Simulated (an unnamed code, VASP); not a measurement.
Al3Pt2: VASP beside the unnamed code

The input INCAR:

```
SYSTEM = Al3Pt2
PREC = Accurate
ENCUT = 600
EDIFF = 1E-6
ISMEAR = 0
SIGMA = 0.1
LREAL = .False.
LASPH = .True.
NELM = 100
ALGO = Fast
ISIF = 3
LWAVE = .False.
LCHARG = .False.
GGA = PE
IBRION = 2
NSW = 60
EDIFFG = -0.04
```

KPOINTS

```
regular mesh
0
Gamma
  6 6 4
  0 0 0
```

File POSCAR:

```
Al3Pt2
1.0
    4.2071400000      0.0000000000      0.0000000000
   -2.1035700000      3.6434900000      0.0000000000
    0.0000000000      0.0000000000      5.1889620000
Al Pt
3 2
Direct
    0.0000000000      0.0000000000      0.0000000000
    0.3333330000      0.6666670000      0.6468300000
    0.6666670000      0.3333330000      0.3531700000
    0.3333330000      0.6666670000      0.1661260000
    0.6666670000      0.3333330000      0.8338750000
```

Input for the unnamed code:

```yaml
crystal:
  lattice:
    - [4.20714, 0.0, 0.0]
    - [-2.10357, 3.64349, 0.0]
    - [0.0, 0.0, 5.188962]
  atoms:
    - { symbol: Al, position: [0.0, 0.0, 0.0] }
    - { symbol: Al, position: [0.333333, 0.666667, 0.64683] }
    - { symbol: Al, position: [0.666667, 0.333333, 0.35317] }
    - { symbol: Pt, position: [0.333333, 0.666667, 0.166126] }
    - { symbol: Pt, position: [0.666667, 0.333333, 0.833875] }
basis:
  ecutwfc: 420
kpoints:
  mp_grid: { grid: [6, 6, 4] }
hamiltonian:
  xc: pbe
scf:
  occupations: { method: gaussian, width: 0.1 }
output:
  forces: true
  stress: true
  eigenvalues: true
relax:
  adjacent_minimum: "off"
  f_tol: 0.04
  max_steps: 40
  cell: { stress_tol: 0.4 }
```

The cell comes from a database or a generator and needn't be the stable form of this composition.

Alike in both runs: task relaxation of cell and atoms; functional PBE; k mesh 6 × 6 × 4; occupations gaussian, width 0.1 eV; no spin polarisation.

|  | VASP | unnamed code |
| --- | --- | --- |
| version | VASP 6.6.1 | unnamed code |
| potentials or method | VASP PAW PBE potentials, release 64 (Al, Pt) | scalar-relativistic, plane waves, PAW |
| plane-wave cutoff (eV) | 600 | 420 |
| valence electrons in the cell | 29 | 45 |

VASP gave:

- gap on the k mesh at the Fermi level, each at its own relaxed structure (eV): none
- relaxed volume (Å³/atom): 16.29
- relaxed cell length with the largest relative difference (Å): 5.222
- energy change over the relaxation (meV/atom): -5

What did the unnamed code give for the same quantities?

gap on the k mesh at the Fermi level, each at its own relaxed structure (eV): none; relaxed volume (Å³/atom): 16.32; relaxed cell length with the largest relative difference (Å): 5.228; energy change over the relaxation (meV/atom): -5.

A gap of «none» marks a metal or a gap that the smearing closes. The two sets of potentials don't hold the same shells in valence. The unnamed code warned: «structure_snapped_to_symmetry».

Spin-orbit coupling is left out, which matters for the levels of Pt.
